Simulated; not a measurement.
**How much does the functional matter for the cell of CaAu5?**

The starting cell, a database entry at a slightly rescaled volume:

```yaml
crystal:
  lattice:
    - [0.00000, 3.89548, 3.89548]
    - [3.89548, 0.00000, 3.89548]
    - [3.89548, 3.89548, 0.00000]
  atoms:
    - { symbol: Au, position: [0.25000, 0.25000, 0.25000] }
    - { symbol: Ca, position: [0.00000, 0.00000, 0.00000] }
    - { symbol: Au, position: [0.62500, 0.62500, 0.62500] }
    - { symbol: Au, position: [0.12500, 0.62500, 0.62500] }
    - { symbol: Au, position: [0.62500, 0.62500, 0.12500] }
    - { symbol: Au, position: [0.62500, 0.12500, 0.62500] }
```

Atoms and cell were relaxed at zero pressure with plane-wave PAW DFT (one set of PAW datasets, made under PBE, for all functionals; 420 eV, r2SCAN 500 eV; 7×7×7 Γ-centred mesh, fermi-dirac occupations of width 0.100 eV; no spin polarisation, no spin-orbit coupling, no dispersion correction), keeping the symmetry (F-43m, No. 216).

Four functionals were used, LDA, PBEsol, PBE and r2SCAN. Their relaxed conventional cells, unnamed:

| run | a (Å) | volume (Å³/atom) |
| --- | --- | --- |
| A | 7.641 | 18.59 |
| B | 7.720 | 19.17 |
| C | 7.795 | 19.74 |
| D | 7.865 | 20.27 |

Question: Which run is LDA's and which PBE's?

Answer: A is LDA, which overbinds and gives the smallest cell, and D is PBE, as a rule the largest. Of the two between, B is PBEsol and C is r2SCAN, an order that varies from crystal to crystal. Formation energies in eV an atom: LDA -0.419, PBEsol -0.402, PBE -0.424, r2SCAN -0.440.

Caveats: each relaxation keeps the start's symmetry, so a distorted cell may lie lower; computed cells are at 0 K with fixed nuclei; no spin-orbit coupling, which moves formation energies of heavy elements; formation energies are at zero smearing against the elements' usual phases under the same functional, gases as free molecules, uncorrected.

Run times: 5 timed runs behind this (inputs of 6 atoms) took 34 to 61 s of wall time each (median 42 s), on 2 threads of Arm Neoverse V2. Launch command: `dft run input.yaml --threads 2 --pin off --max-ram 5632MiB --backend cpu --events-out ev --progress --plain --runs-dir out`. The hosts were shared with other jobs. The program was a development build.
